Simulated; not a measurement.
BiF$_{3}$, DFT, LDA, all-electron PAW with datasets made for the crystal, scalar-relativistic, run on 1 thread of Arm Neoverse V2 on a shared host.

The geometry is COD entry 7202529, unchecked; take it as a test cell. The listed cell was then made from it by scaling, straining or moving an atom.

Command: `dft run input.yaml --threads 1 --pin off --max-ram 4096MiB --backend cpu --events-out ev --progress --plain --runs-dir out`

```yaml
crystal:
  lattice:
    - [0.0, 2.89265, 2.9215765]
    - [2.89265, 0.0, 2.9215765]
    - [2.89265, 2.89265, 0.0]
  atoms:
    - { symbol: Bi, position: [0.0, 0.0, 0.0] }
    - { symbol: F, position: [0.5, 0.5, 0.5] }
    - { symbol: F, position: [0.25, 0.25, 0.25] }
    - { symbol: F, position: [0.75, 0.75, 0.75] }
kpoints:
  mp_grid: { grid: [8, 8, 8] }
scf:
  occupations: { method: fermi_dirac, width: 0.01 }
hamiltonian:
  xc: lda
  pseudopotentials: { kind: all_electron, datasets: crystal }
output:
  forces: true
  stress: true
  eigenvalues: true
  efg: { contact_densities: true }
```

(1) How large is the problem that the program sets up?

(2) About how long does it take, and how much memory does it use?

(3) And the same cell and mesh by frozen-core PAW, asked for forces, stress, eigenvalues, efg, on the same hardware?

Answers

(1) 59 irreducible k-points, 717 plane waves at Γ, 27 bands.

(2) 16 s of wall time for 9 SCF iterations, with a peak of 0.64 GiB. Times on shared machines scatter by tens of per cent.

(3) 4.3 s, peak memory 0.39 GiB.
